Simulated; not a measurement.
# IrO2: energy and pressure over a range of volumes

The task here is to estimate one member of a computed series from the others.

Program: an electronic-structure code. Level of theory: DFT PBE, scalar-relativistic. These are calculated values, not measurements.

### Starting point

It takes space group P4_2/mnm (No. 136, tetragonal). Conventional cell: a = 4.499 Å, b = 4.499 Å, c = 3.146 Å, α = 90.00°, β = 90.00°, γ = 90.00°. Ir (site symmetry mmm) is surrounded by 6 O at 1.98 Å. Around O (site symmetry m2m) lie 3 Ir at 1.98 Å.

Structure file:

```
Ir O
1.0
     4.49900    0.00000    0.00000
     0.00000    4.49900    0.00000
     0.00000    0.00000    3.14600
Ir O
2 4
Direct
  0.00000 0.00000 0.00000
  0.50000 0.50000 0.50000
  0.31100 0.31100 0.00000
  0.18900 0.81100 0.50000
  0.68900 0.68900 0.00000
  0.81100 0.18900 0.50000
```

Atoms are numbered in the order of the input: Ir1, Ir2, O3, O4, O5, O6.

The first run:

Input file input.yaml:

```yaml
crystal:
  lattice:
    - [4.4071579031, 0.0, 0.0]
    - [0.0, 4.4071579031, 0.0]
    - [0.0, 0.0, 3.081777898]
  atoms:
    - { symbol: Ir, position: [0.0, 0.0, 0.0] }
    - { symbol: Ir, position: [0.5, 0.5, 0.5] }
    - { symbol: O, position: [0.311, 0.311, 0.0] }
    - { symbol: O, position: [0.189, 0.811, 0.5] }
    - { symbol: O, position: [0.689, 0.689, 0.0] }
    - { symbol: O, position: [0.811, 0.189, 0.5] }
kpoints:
  mp_grid: { grid: [8, 8, 11] }
  band_path:
    path:
      - [0.0, 0.0, 0.0]
      - [0.0, 0.5, 0.0]
      - [0.5, 0.5, 0.0]
      - [0.0, 0.0, 0.0]
      - [0.0, 0.0, 0.5]
      - [0.0, 0.5, 0.5]
      - [0.5, 0.5, 0.5]
      - [0.0, 0.0, 0.5]
      - [0.0, 0.5, 0.0]
    npoints: 5
scf:
  occupations: { method: fermi_dirac, width: 0.05 }
hamiltonian:
  xc: pbe
  pseudopotentials: { kind: all_electron, lapw: { basis_error: 0.0005 } }
output:
  forces: true
  stress: true
  eigenvalues: true
```

Started as:

```
> dft run input.yaml --threads 2 --pin off --max-ram 6144MiB --backend cpu --events-out ev --progress --plain --runs-dir out
```

Steps of the session up to this table: Volume × 0.94, LAPW; Volume × 0.94, PAW; Volume × 0.94, crystal datasets; Volume × 0.98, LAPW; Volume × 0.98, PAW; Volume × 0.98, crystal datasets; Volume × 1.01, LAPW; Volume × 1.01, PAW; Volume × 1.01, crystal datasets; Volume × 1.04, LAPW; Volume × 1.04, PAW; Volume × 1.04, crystal datasets.

One of the session's tables, all rows but one given; the rest of the session is left out.

It belongs to the step «The equation of state». 

| method | volume (Å³/atom) | pressure (GPa) | largest force (eV/Å) |
| --- | --- | --- | --- |
| LAPW | 9.976 | 30.17 | 0.901 |
| LAPW | 10.401 | 14.52 | 0.715 |
| LAPW | 10.719 | 4.89 | 0.593 |
| LAPW | 11.038 | -3.23 | 0.482 |
| PAW | 9.976 | 30.06 | 0.894 |
| PAW | 10.401 | ? | ? |
| PAW | 10.719 | 4.76 | 0.588 |
| PAW | 11.038 | -3.37 | 0.478 |
| crystal datasets | 9.976 | 30.17 | 0.901 |
| crystal datasets | 10.401 | 14.52 | 0.715 |
| crystal datasets | 10.719 | 4.89 | 0.593 |
| crystal datasets | 11.038 | -3.23 | 0.482 |

Q: Estimate the row for PAW, 10.401 from the others.

As computed: pressure (GPa): 14.39; largest force (eV/Å): 0.710. In the column «pressure (GPa)» it lies between crystal datasets, 10.719 (4.89) and LAPW, 10.401 (14.52).

Caveats from the session: Shape and positions are held, so a fully relaxed modulus can be lower. Warnings in the runs' records: gradients without spin orbit, crystal datasets made.

Cost: 12 timed runs behind this (inputs of 6 atoms) needed 4.4 s to 2.1 min of wall time each (median 66 s), on 2 threads of Intel Xeon Platinum 8488C (Sapphire Rapids). The hosts were shared, and the program was a development build.
